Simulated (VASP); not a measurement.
Runs of VASP 6.6.1 on SbAs. The structure is trigonal, space group R-3m (No. 166). Conventional cell: a = 4.025 Å, b = 4.025 Å, c = 10.837 Å, α = 90.00°, β = 90.00°, γ = 120.00°. Sb (site symmetry -3m) has 6 As at 2.94 Å as nearest neighbours. As (site symmetry -3m) has 6 Sb at 2.94 Å as nearest neighbours. Measurements of this composition are mostly on another form, of space group No. 160.

| cell | gap on the mesh (eV) | pressure (GPa) |
| --- | --- | --- |
| volume scaled by 1.02 | none | -2.4 |
| volume scaled by 1.06 | none | (a) |
| volume scaled by 1.04 | none | -3.4 |
| as given | none | -1.3 |

Alike in all rows: task single point; level PBE; potentials or basis VASP PAW PBE potentials, release 64 (Sb, As); no spin polarisation; k mesh 8 × 8 × 8; cutoff (eV) 520; smearing fermi-dirac 0.05 eV.

Question: Fill in the values left out.

Answer: (a) -4.4.

A k mesh can miss the band edges, and the runs leave out spin-orbit coupling on As, Sb.

A gap of «none» marks a metal or a gap under the smearing width.

Timing: 4 timed runs behind this (PBE single point; inputs of 2 atoms) took 12 to 21 s of wall time each, on one MPI rank of Intel Xeon 6975P-C (Granite Rapids). Launch command: `mpirun -np 1 vasp_std > vasp.out`. The hosts were shared with other jobs, which can slow a run.
